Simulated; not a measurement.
# SnSb (Stistaite): the cost of one run

Computed with an electronic-structure code (DFT, levels as named, plane waves, PAW, unless a step's input says otherwise).

### Step 1. Starting point

It takes space group R-3m (No. 166, trigonal). Conventional cell: a = 4.307 Å, b = 4.307 Å, c = 10.721 Å, α = 90.00°, β = 90.00°, γ = 120.00°. Sn (site symmetry -3m) is surrounded by 6 Sb at 3.06 Å. Sb (site symmetry -3m) is surrounded by 6 Sn at 3.06 Å.

Structure file:

```cif
data_structure
_symmetry_space_group_name_H-M 'P 1'
_symmetry_Int_Tables_number 1
_cell_length_a 4.3537
_cell_length_b 4.3537
_cell_length_c 4.3537
_cell_angle_alpha 59.289
_cell_angle_beta 59.289
_cell_angle_gamma 59.289
_cell_volume 57.41
loop_
_atom_site_label
_atom_site_type_symbol
_atom_site_fract_x
_atom_site_fract_y
_atom_site_fract_z
_atom_site_occupancy
Sn1 Sn 0.00000 0.00000 0.00000 1
Sb1 Sb 0.50000 0.50000 0.50000 1
```

### Step 2. Relaxation with PBE

File input.yaml:

```yaml
crystal:
  lattice:
    - [2.15341468, 1.24327455, 3.57374739]
    - [-2.15341468, 1.24327455, 3.57374739]
    - [0.0, -2.48654909, 3.57374739]
  atoms:
    - { symbol: Sn, position: [0.0, 0.0, 0.0] }
    - { symbol: Sb, position: [0.5, 0.5, 0.5] }
  symmetry: { tolerance: 0.0003 }
hamiltonian:
  xc: pbe
  pseudopotentials: { kind: paw, paw: { folder: soft_1 } }
basis:
  ecutwfc: 420
magnetization:
  spin_polarized: false
scf:
  occupations: { method: fermi_dirac, width: 0.1 }
kpoints:
  mp_grid: { grid: [9, 9, 9], shift: [0, 0, 0] }
output:
  forces: true
  stress: true
  eigenvalues: true
relax:
  max_steps: 60
  cell: {}
```

The run is started by

```bash
> dft run input.yaml --threads 2 --pin off --max-ram 5632MiB --backend cpu --events-out ev --progress --plain --runs-dir out
```

**Question.** How long does this run take on 2 threads of Arm Neoverse V1, shared host, and how much memory does it need?

About 14 s, with a peak of 0.39 GiB.
